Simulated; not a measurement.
**Levels at Γ against strain in CuRhO2**

```
CELL_PARAMETERS angstrom
1.53750 0.88768 5.72167
-1.53750 0.88768 5.72167
0.00000 -1.77535 5.72167
ATOMIC_POSITIONS crystal
Cu 0.00000 0.00000 0.00000
Rh 0.50000 0.50000 0.50000
O 0.11100 0.11100 0.11100
O 0.88900 0.88900 0.88900
```

Atoms are numbered in the order listed.

The cell comes from COD entry 1008162, which wasn't checked; take it as a given geometry.

All numbers below come from DFT, PBEsol, all-electron LAPW, scalar-relativistic.

Numerical set-up: a Γ-centred 14×14×14 k mesh, Fermi–Dirac smearing of 0.05 eV, basis error target 1 meV/atom, no spin polarisation.

The cell is scaled evenly. Fractional coordinates are held (clamped ions).

The valence-band top of this crystal doesn't lie at Γ but 0.65 eV above the top filled level there.

Only quantities that a quadratic follows smoothly over the whole series are listed; rougher ones are left out.

```csv
ln(V/Vcell),direct gap at Γ (eV),smallest gap on mesh and path (eV)
-0.0619,2.625,0.773
-0.0408,2.536,0.740
-0.0202,2.451,0.708
-0.0101,2.410,0.692
0.0000,2.370,0.678
0.0100,2.331,0.662
0.0198,2.293,0.648
0.0583,2.149,0.592
```

**Question.** Fit the series and give the slopes at zero strain.

**Answer.** Least-squares fits y = p0 + p1 x + p2 x² to the rows give direct gap at Γ (eV): p1 = -3.95, p2 = 2.7; smallest gap on mesh and path (eV): p1 = -1.5, p2 = 0.69. So dEg/dln V = -4.0 eV for the direct gap at Γ, which isn't the fundamental gap here: that one has dEg/dln V = -1.5 eV. Semilocal gaps are too small, but their slopes carry over better.

**Question.** One run, at ln(V/Vcell) = 0.0392, is withheld. Predict its row.

**Answer.** The fits give 2.219, 0.619; the run gave 2.219, 0.619.

Timing: 9 timed runs behind this (inputs of 4 atoms) took 4.2 to 6.8 min of wall time each (median 5.4 min), on one thread of Arm Neoverse V1 or Arm Neoverse V2. Launch command: `dft run input.yaml --threads 1 --pin off --max-ram 4096MiB --backend cpu --events-out ev --progress --plain --runs-dir out`. The hosts were shared, and the program was a development build.
